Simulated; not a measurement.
# WC (Fm-3m): further runs

The runs below take WC through projected density of states, band structure, with LDA+U, PBEsol.

All numbers are computed with an electronic-structure code; they aren't measurements. Logs are shortened: lines on timing, memory, paths and dates and some standing lists are left out, and cuts for length are marked.

### 1 The crystal as given

The structure is cubic, space group Fm-3m (No. 225). The conventional cell has a = 4.385 Å, b = 4.385 Å, c = 4.385 Å, α = 90.00°, β = 90.00°, γ = 90.00°. W (site symmetry m-3m) is surrounded by 6 C at 2.19 Å. C (site symmetry m-3m) is surrounded by 6 W at 2.19 Å.

Measurements of this composition are mostly on another form, of space group No. 187.

### 2 Projected density of states, LDA+U

Input file input.yaml:

```yaml
crystal:
  lattice:
    - [0.0, 2.192684, 2.192684]
    - [2.192684, 0.0, 2.192684]
    - [2.192684, 2.192684, 0.0]
  atoms:
    - { symbol: W, position: [0.0, 0.0, 0.0] }
    - { symbol: C, position: [0.5, 0.5, 0.5] }
hamiltonian:
  xc: lda
  pseudopotentials: { kind: paw }
  hubbard: { sites: [{ species: W, l: d, u_eff: 4.0 }] }
kpoints:
  mp_grid: { grid: [10, 10, 10] }
scf:
  occupations: { method: fermi_dirac, width: 0.05 }
  n_extra_bands: 6
output:
  forces: true
  stress: true
  eigenvalues: true
  dos: { projected: true, de: 0.05, nscf_kmesh: { grid: [15, 15, 15] } }
```

Potentials or basis: built-in PAW.

Run with:

```sh
$ dft run input.yaml --threads 2 --pin off --max-ram 5632MiB --backend cpu --events-out ev --progress --plain --runs-dir out
```

Standard output:

```text
Warning: RAYON_NUM_THREADS=2 ignored (pool sized by the plan → 2); use --threads N
W: projections on atomic orbitals take those of the free atom [Kr 4d10 4f14] 5s2 5p6 5d4 6s2, of charge +0.00 (hamiltonian.pseudopotentials.projection_atoms); the dataset's partial waves leave at most 6.5e-5 of an orbital's norm unspanned inside its sphere
C: projections on atomic orbitals take those of the free atom [He] 2s2 2p2, of charge +0.00 (hamiltonian.pseudopotentials.projection_atoms); the dataset's partial waves leave at most 3.7e-9 of an orbital's norm unspanned inside its sphere
scf.n_extra_bands = 6 over 9 filled bands (N_el = 18.0): the run solves 15 bands
Engine: dft, x86_64-unknown-linux-gnu
Pseudopotentials: kind: paw
Pseudopotential: W, paw, valence charge 14, recommended cutoff 420 eV (normal), W.paw
Pseudopotential: C, paw, valence charge 4, recommended cutoff 420 eV (normal), C.paw
Functional definition: SPW92
  exchange = slater_x
  correlation = pw_c
Crystal: 2 atoms, lattice volume = 21.084 Å³
Basis set: ecut = 420 eV, 411 PW (Γ)
Bands: 15, of which v1, the nominal top of the filled ones, is band 9 counted from 1 (8 counted from 0)
Symmetry: 48 space group operations
Space group: Fm-3m (ITA 225), of the structure as read, at distance tolerance 2.8e-5 Å
k-points: 47 of 1000
Non-local potential: W, projectors of the file, l = 0: 3, l = 1: 2, l = 2: 2, l = 3: 1
Non-local potential: C, projectors of the file, l = 0: 2, l = 1: 2, l = 2: 1
PAW form: soft (Blöchl's): semilocal exchange-correlation on the pseudo side does not see the compensation charge
PAW frozen core: W, regenerated for the run's functional, and the local potential with it (the file was generated under x = pbe(κ = 0.804, μ = 0.2195149727645171), c = pbe(β = 0.06672455060314922))
PAW frozen core: C, regenerated for the run's functional, and the local potential with it (the file was generated under x = pbe(κ = 0.804, μ = 0.2195149727645171), c = pbe(β = 0.06672455060314922))
PAW one-centre angular grid: W, 590 points (default); XC on 64 Gauss nodes
PAW one-centre angular grid: C, 110 points (default); XC on 64 Gauss nodes
Initial density: superposition of atomic densities (chi_scale 0.1, normalization cell, long waves kept (reshape's long-wave potential 0.00 eV rms))
Initial wavefunctions: pseudopotential atomic-orbital guess
Functional: x = slater, c = lda
SCF iter   1: F=—  HF=-10369.084142 eV  |F-HF|=—  |Δ(HF+E_count)|=         —  Δρ=1.57e-1  dr2=7.07e0  ethr=3.10e-3  ⟨swp⟩=5.4  Hψ=3373  notcnv=0  defer=1
preconditioner: auto → none  [metal: Δε(μ)=0.031 eV  Ē_g=12.773 eV  σ=0.050 eV  W_gap=0.15  n_scr=8 (ndim 8)  ℏωp=25.6 eV  f_vac=0.000  D(μ)=1.06/eV (n_scr^D=14)  sad-step TF]
SCF iter   2: F=—  HF=-10367.405886 eV  |F-HF|=—  |Δ(HF+E_count)|=    1.68e0  Δρ=3.87e-2  dr2=3.46e-1  ethr=3.10e-3  ⟨swp⟩=3.1  Hψ=1629  notcnv=0  defer=43
SCF iter   3: F=—  HF=-10367.409557 eV  |F-HF|=—  |Δ(HF+E_count)|=   3.67e-3  Δρ=1.65e-2  dr2=4.15e-2  ethr=1.92e-3  ⟨swp⟩=2.2  Hψ=1168  notcnv=0  defer=40
SCF iter   4: F=—  HF=-10367.430587 eV  |F-HF|=—  |Δ(HF+E_count)|=   2.10e-2  Δρ=5.21e-3  dr2=3.41e-3  ethr=2.30e-4  ⟨swp⟩=2.5  Hψ=1281  notcnv=0  defer=36
SCF iter   5: F=—  HF=-10367.430282 eV  |F-HF|=—  |Δ(HF+E_count)|=   3.06e-4  Δρ=9.09e-4  dr2=1.41e-4  ethr=1.89e-5  ⟨swp⟩=2.0  Hψ=1058  notcnv=0  defer=36
SCF iter   6: F=—  HF=-10367.430243 eV  |F-HF|=—  |Δ(HF+E_count)|=   3.85e-5  Δρ=1.35e-4  dr2=4.64e-6  ethr=7.85e-7  ⟨swp⟩=2.5  Hψ=928  notcnv=0  defer=36
SCF iter   7: F=—  HF=-10367.430243 eV  |F-HF|=—  |Δ(HF+E_count)|=   5.11e-7  Δρ=2.80e-6  dr2=9.19e-10  ethr=5.56e-10  ⟨swp⟩=7.7  Hψ=3612  notcnv=0
SCF iter   8: F=-10367.430243 eV  HF=-10367.430243 eV  |F-HF|=4.91e-11  |Δ(HF+E_count)|=  1.64e-11  Δρ=5.79e-7  dr2=7.34e-11  ethr=5.11e-12  ⟨swp⟩=1.1  Hψ=1895  notcnv=0
SCF 1 converged in 8 iterations: F = -10367.430243 eV  dr2 = 7.34e-11
NSCF: frozen V_eff on 120 k-points
SCF converged after 8 iterations
Free energy (F): -10367.430243 eV
Harris-Foulkes:  -10367.430243 eV  (|F-HF|=4.91e-11)
Internal energy: -10367.423399 eV  (E = F + TS)
E sigma→0 (E₀):  -10367.426821 eV
Entropy (-TS):   -0.006843 eV (-3.422 meV/atom)
Fermi energy:    21.495757 eV
--- Per-component energies (eV) ---
  E_band       = -66.977525
  E_kinetic    = 541.547062
  E_local      = -667.739019  (includes V_loc(G=0)·N_el)
  E_nonlocal   = 32.968397
  E_hartree    = 231.176165
  E_xc         = -313.657419
  E_vxc        = -299.423687  (∫ρ·V_xc dr)
  E_hubbard    = 4.973873  (on-site DFT+U / exact-exchange correction)
  E_vhub       = 0.515219  (the Hubbard potential's part of the band-sum identity)
  E_paw        = -8400.860693  (= ΣΔE_a)
  E_vpaw       = -137.197574  (= ΣTr[D̂ρ^β])
  E_aug_tail   = -0.000068  (compensation charges beyond the density's cutoff)
  E_ewald      = -1796.177684
  E_core_change = 0.345985  (= ΣΔE_core)
  E_smearing   = -0.006843  (= −TS)
  E_closure    = 0.000000  (closes the sum)
  Σ components = -10367.430243   (vs F -10367.430243, Δ=0.00e0)
--- Forces (eV/Å), atoms counted from 1 ---
  atom   1  W     -0.00000000     0.00000000     0.00000000
  atom   2  C      0.00000000    -0.00000000     0.00000000
  max |Σ_I F_I| component: 5.39e-30 eV/Å
--- Stress (GPa, compression-positive) ---
      -15.564754       0.000000      -0.000000
       -0.000000     -15.564754       0.000000
        0.000000       0.000000     -15.564754
  P = ⅓ Tr σ = -15.5648 GPa (-155.648 kbar)
--- Band table (eV; the first three rows and the last of 47) ---
  k-point 0: bands = ["-53.9636", "-17.9751", "-17.9751", "-17.9751", "5.7915", "18.6741", "18.6741", "18.6741", "20.4348", "20.4348", "20.4348", "20.6292", "20.6292", "28.0208", "31.1741"]
  k-point 1: bands = ["-53.9601", "-18.0335", "-17.9814", "-17.9814", "6.0721", "17.7942", "18.2841", "18.2841", "19.3509", "19.3509", "20.7770", "22.6456", "22.6456", "28.5200", "31.8117"]
  k-point 2: bands = ["-53.9507", "-18.1839", "-17.9977", "-17.9977", "6.8660", "16.1645", "16.9434", "16.9434", "19.9027", "19.9027", "21.2304", "24.9828", "24.9828", "29.5313", "33.2063"]
  k-point 46: bands = ["-53.9137", "-18.3944", "-18.2959", "-18.1882", "8.9513", "15.4085", "15.5083", "15.5300", "21.1276", "22.6281", "23.6683", "24.7872", "26.5172", "32.4194", "33.5879"]
Occupation matrices written to <dir>
```

Wall time 1 s (2 threads of AMD EPYC 9R45 (Zen 5), shared host); peak memory 0.34 GiB.

What came out:

| Item | Value |
| --- | --- |
| Free energy | -10367.4302 eV |
| Pressure | -15.6 GPa |
| Band gap on the k mesh | none (metal or under the smearing width) |
| Density of states at the Fermi level | 1.20 states/eV per cell |

States per cell in windows of 1 eV (zero at the Fermi level; states under -8 eV left out):
```csv
from (eV),total,W 5d,C 2p,C 2s,W 6s,W 5p
-8.0,0.79,0.30,0.38,0.03,0.06,0.01
-7.0,0.92,0.41,0.44,0.02,0.03,0.01
-6.0,2.71,1.40,1.22,0.03,0.01,0.04
-5.0,0.73,0.38,0.33,0.01,0.00,0.01
-4.0,0.35,0.16,0.17,0.00,0.00,0.00
-3.0,0.45,0.25,0.19,0.00,0.00,0.00
-2.0,0.66,0.44,0.19,0.01,0.01,0.00
-1.0,0.86,0.65,0.17,0.01,0.01,0.00
0.0,1.25,0.99,0.20,0.03,0.02,0.00
1.0,1.63,1.27,0.27,0.03,0.04,0.00
2.0,1.68,1.21,0.37,0.02,0.05,0.00
3.0,0.55,0.29,0.16,0.04,0.03,0.00
4.0,0.56,0.27,0.16,0.06,0.05,0.00
5.0,0.78,0.32,0.17,0.13,0.07,0.00
6.0,0.99,0.37,0.23,0.17,0.05,0.00
7.0,0.65,0.18,0.18,0.07,0.06,0.00
```

Eigenvalues of the final occupation matrices:
```csv
site,spin,trace,eigenvalues
site 1,1,2.36,0.44 0.44 0.49 0.49 0.49
```

Caveat: the pressure holds a Pulay correction of +0.4 GPa for the finite cutoff; U without spin polarisation on a metal has little footing; the PAW data sets come from PBE, with cores solved anew for the run's functional, which leaves a small shift of forces and pressure; the U is typed as a test and isn't derived for this compound; the density of states is complete only up to the lowest level of the last band computed.

### 3 Projected density of states, LDA+U

input.yaml, as its differences from that of step 2:

```diff
@@ -11,3 +11,3 @@
   pseudopotentials: { kind: paw }
-  hubbard: { sites: [{ species: W, l: d, u_eff: 4.0 }] }
+  hubbard: { sites: [{ species: W, l: d, u_eff: 5.0 }] }
 kpoints:
@@ -22 +22,5 @@
   dos: { projected: true, de: 0.05, nscf_kmesh: { grid: [15, 15, 15] } }
+  write_density: true
+  write_potential: true
+  elf: true
+  volumetric_format: npy
```

Potentials or basis: built-in PAW.

Run with:

```sh
$ dft run input.yaml --threads 2 --pin off --max-ram 5632MiB --backend cpu --events-out ev --progress --plain --runs-dir out
```

Wall time 1 s (2 threads of AMD EPYC 9R45 (Zen 5), shared host); peak memory 0.36 GiB.

The run converged. Its results:

```yaml
Free_energy: -10366.1871 eV
Pressure: -15.4 GPa
Band_gap_on_the_k_mesh: none (metal or under the smearing width)
Density_of_states_at_the_Fermi_level: 1.21 states/eV per cell
```

Levels at points of the mesh, in eV from the Fermi level:
| k point | band 6 | band 7 | band 8 | band 9 | band 10 | band 11 | band 12 | band 13 |
| --- | --- | --- | --- | --- | --- | --- | --- | --- |
| (0.00, 0.00, 0.00) | -2.83 | -2.83 | -2.83 | -1.06 | -1.06 | -1.06 | -0.81 | -0.81 |
| (0.00, 0.00, -0.50) | -9.81 | -6.50 | -6.50 | 0.95 | 0.95 | 2.21 | 4.96 | 8.77 |
| (0.00, -0.50, -0.50) | -5.81 | -5.57 | -2.49 | -2.49 | 0.99 | 2.15 | 2.15 | 5.36 |

States per cell in windows of 1 eV (zero at the Fermi level; states under -8 eV left out):
```csv
from (eV),total,W 5d,C 2p,C 2s,W 6s,W 5p
-8.0,0.79,0.30,0.38,0.03,0.06,0.01
-7.0,0.94,0.42,0.45,0.02,0.03,0.01
-6.0,2.69,1.39,1.21,0.03,0.01,0.04
-5.0,0.73,0.37,0.33,0.01,0.00,0.01
-4.0,0.35,0.16,0.17,0.00,0.00,0.00
-3.0,0.46,0.26,0.19,0.01,0.00,0.00
-2.0,0.66,0.44,0.18,0.01,0.01,0.00
-1.0,0.87,0.66,0.17,0.02,0.01,0.00
0.0,1.26,1.00,0.20,0.03,0.02,0.00
1.0,1.63,1.27,0.27,0.03,0.04,0.00
2.0,1.64,1.18,0.36,0.02,0.05,0.00
3.0,0.55,0.29,0.16,0.04,0.03,0.00
4.0,0.56,0.27,0.16,0.06,0.05,0.00
5.0,0.79,0.32,0.17,0.13,0.08,0.00
6.0,0.99,0.37,0.23,0.17,0.05,0.00
7.0,0.65,0.18,0.18,0.07,0.06,0.00
```

Eigenvalues of the final occupation matrices:
```
  site  spin  trace               eigenvalues
site 1     1   2.36  0.44 0.44 0.49 0.49 0.49
```

Caveat: the pressure holds a Pulay correction of +0.4 GPa for the finite cutoff; U without spin polarisation on a metal has little footing; the PAW data sets come from PBE, with cores solved anew for the run's functional, which leaves a small shift of forces and pressure; the U is typed as a test and isn't derived for this compound; the density of states is complete only up to the lowest level of the last band computed. The run has no spin-orbit coupling, so splittings on W are missing.

### 4 Projected density of states, LDA+U

input.yaml, as its differences from that of step 3:

```diff
@@ -11,3 +11,3 @@
   pseudopotentials: { kind: paw }
-  hubbard: { sites: [{ species: W, l: d, u_eff: 5.0 }] }
+  hubbard: { sites: [{ species: W, l: d, u_eff: 6.0 }] }
 kpoints:
```

Potentials or basis: built-in PAW.

Run with:

```sh
$ dft run input.yaml --threads 2 --pin off --max-ram 5632MiB --backend cpu --events-out ev --progress --plain --runs-dir out
```

Standard output:

```text
Warning: RAYON_NUM_THREADS=2 ignored (pool sized by the plan → 2); use --threads N
W: projections on atomic orbitals take those of the free atom [Kr 4d10 4f14] 5s2 5p6 5d4 6s2, of charge +0.00 (hamiltonian.pseudopotentials.projection_atoms); the dataset's partial waves leave at most 6.5e-5 of an orbital's norm unspanned inside its sphere
C: projections on atomic orbitals take those of the free atom [He] 2s2 2p2, of charge +0.00 (hamiltonian.pseudopotentials.projection_atoms); the dataset's partial waves leave at most 3.7e-9 of an orbital's norm unspanned inside its sphere
scf.n_extra_bands = 6 over 9 filled bands (N_el = 18.0): the run solves 15 bands
[... 7 set-up lines as earlier in the session ...]
Crystal: 2 atoms, lattice volume = 21.084 Å³
Basis set: ecut = 420 eV, 411 PW (Γ)
Bands: 15, of which v1, the nominal top of the filled ones, is band 9 counted from 1 (8 counted from 0)
[... 1 set-up line as earlier in the session ...]
[... 45 lines left out ...]
  E_core_change = 0.345985  (= ΣΔE_core)
  E_smearing   = -0.007317  (= −TS)
  E_closure    = 0.000000  (closes the sum)
  Σ components = -10364.944493   (vs F -10364.944493, Δ=0.00e0)
--- Forces (eV/Å), atoms counted from 1 ---
  atom   1  W     -0.00000000     0.00000000     0.00000000
  atom   2  C      0.00000000    -0.00000000    -0.00000000
  max |Σ_I F_I| component: 6.97e-30 eV/Å
--- Stress (GPa, compression-positive) ---
      -15.209257       0.000000      -0.000000
       -0.000000     -15.209257       0.000000
        0.000000      -0.000000     -15.209257
  P = ⅓ Tr σ = -15.2093 GPa (-152.093 kbar)
--- Band table (eV; the first three rows and the last of 47) ---
  k-point 0: bands = ["-54.0001", "-18.0078", "-18.0078", "-18.0078", "5.8029", "18.6675", "18.6675", "18.6675", "20.4580", "20.4580", "20.4580", "20.7563", "20.7563", "28.0365", "31.1754"]
  k-point 1: bands = ["-53.9965", "-18.0661", "-18.0141", "-18.0141", "6.0836", "17.7957", "18.3141", "18.3141", "19.3915", "19.3915", "20.7915", "22.7181", "22.7181", "28.5365", "31.8119"]
  k-point 2: bands = ["-53.9872", "-18.2161", "-18.0304", "-18.0304", "6.8779", "16.1713", "17.0043", "17.0043", "19.9163", "19.9163", "21.2381", "25.0498", "25.0498", "29.5484", "33.2035"]
  k-point 46: bands = ["-53.9500", "-18.4262", "-18.3278", "-18.2195", "9.0307", "15.4132", "15.5376", "15.5641", "21.1352", "22.6267", "23.6536", "24.8506", "26.5760", "32.4464", "33.5935"]
Occupation matrices written to <dir>
```

dos.tsv:

```text
# E-E_F[eV]	g_bin_mean(E)[states/eV]	N(E)
# format = dft-dos/2
# fermi_ev = 21.435462
# fermi_mp_grid = 15 15 15
# fermi_mp_shift = 0 0 0
# nscf_kmesh_grid = 15 15 15
# nscf_kmesh_shift = 0 0 0
# tetrahedron_fermi_ev = 21.414251
# g_bin_mean(E): the states in a bin one row spacing wide, centred on E, divided by that spacing. States that the method places at a single energy (under output.dos.method: tetrahedron, those of a tetrahedron whose four corners have one energy) are counted whole in the row whose bin holds that energy (on the edge of two bins, in the lower row). The sum of g_bin_mean over a run of rows, times the row spacing, is the number of states from half a spacing under the first of them to half a spacing over the last (a plain sum, not the trapezoid rule).
-75.935542	0.000000e0	0.000000e0
-75.885542	0.000000e0	0.000000e0
-75.835542	0.000000e0	0.000000e0
-75.785542	0.000000e0	0.000000e0
-75.735542	0.000000e0	0.000000e0
-75.685542	0.000000e0	0.000000e0
[... 1794 lines left out ...]
14.064458	0.000000e0	3.000000e1
14.114458	0.000000e0	3.000000e1
```

rho_z.tsv:

```text
# z_ang	rho[e/angstrom^3]
# format = dft-planar-average/11
# lattice	0.000000000	2.192684000	2.192684000
# lattice	2.192684000	0.000000000	2.192684000
# lattice	2.192684000	2.192684000	0.000000000
# sites	2
# site	74	0.000000000	0.000000000	0.000000000
# site	6	2.192684000	2.192684000	2.192684000
0.000000	1.289028e0
0.129205	1.276554e0
0.258410	1.232455e0
0.387615	1.145977e0
0.516821	1.019553e0
0.646026	8.753324e-1
[... 16 lines left out ...]
2.842513	1.232455e0
2.971718	1.276554e0
```

Wall time 1.1 s (2 threads of AMD EPYC 9R45 (Zen 5), shared host); peak memory 0.36 GiB.

What came out:

- Free energy: -10364.9445 eV
- Pressure: -15.2 GPa
- Band gap on the k mesh: none (metal or under the smearing width)
- Density of states at the Fermi level: 1.17 states/eV per cell

States per cell in windows of 1 eV (zero at the Fermi level; states under -8 eV left out):
| from (eV) | total | W 5d | C 2p | C 2s | W 6s | W 5p |
| --- | --- | --- | --- | --- | --- | --- |
| -8.0 | 0.79 | 0.30 | 0.38 | 0.03 | 0.06 | 0.01 |
| -7.0 | 1.32 | 0.61 | 0.63 | 0.03 | 0.02 | 0.02 |
| -6.0 | 2.32 | 1.21 | 1.03 | 0.02 | 0.01 | 0.03 |
| -5.0 | 0.70 | 0.35 | 0.32 | 0.01 | 0.00 | 0.01 |
| -4.0 | 0.34 | 0.16 | 0.17 | 0.00 | 0.00 | 0.00 |
| -3.0 | 0.49 | 0.27 | 0.20 | 0.01 | 0.00 | 0.00 |
| -2.0 | 0.66 | 0.45 | 0.18 | 0.01 | 0.01 | 0.00 |
| -1.0 | 0.91 | 0.68 | 0.18 | 0.02 | 0.01 | 0.00 |
| 0.0 | 1.34 | 1.07 | 0.20 | 0.03 | 0.02 | 0.00 |
| 1.0 | 1.65 | 1.25 | 0.31 | 0.03 | 0.05 | 0.00 |
| 2.0 | 1.47 | 1.07 | 0.32 | 0.02 | 0.04 | 0.00 |
| 3.0 | 0.56 | 0.30 | 0.16 | 0.04 | 0.04 | 0.00 |
| 4.0 | 0.55 | 0.26 | 0.15 | 0.06 | 0.05 | 0.00 |
| 5.0 | 0.82 | 0.33 | 0.17 | 0.14 | 0.08 | 0.00 |
| 6.0 | 0.98 | 0.36 | 0.23 | 0.17 | 0.05 | 0.00 |
| 7.0 | 0.64 | 0.17 | 0.17 | 0.07 | 0.07 | 0.00 |

Eigenvalues of the final occupation matrices:
```
  site  spin  trace               eigenvalues
site 1     1   2.35  0.44 0.44 0.49 0.49 0.49
```

Caveat: the pressure holds a Pulay correction of +0.4 GPa for the finite cutoff; U without spin polarisation on a metal has little footing; the PAW data sets come from PBE, with cores solved anew for the run's functional, which leaves a small shift of forces and pressure; the U is typed as a test and isn't derived for this compound; the density of states is complete only up to the lowest level of the last band computed. The run has no spin-orbit coupling, so splittings on W are missing.

(Continued in part 2 of 2.)
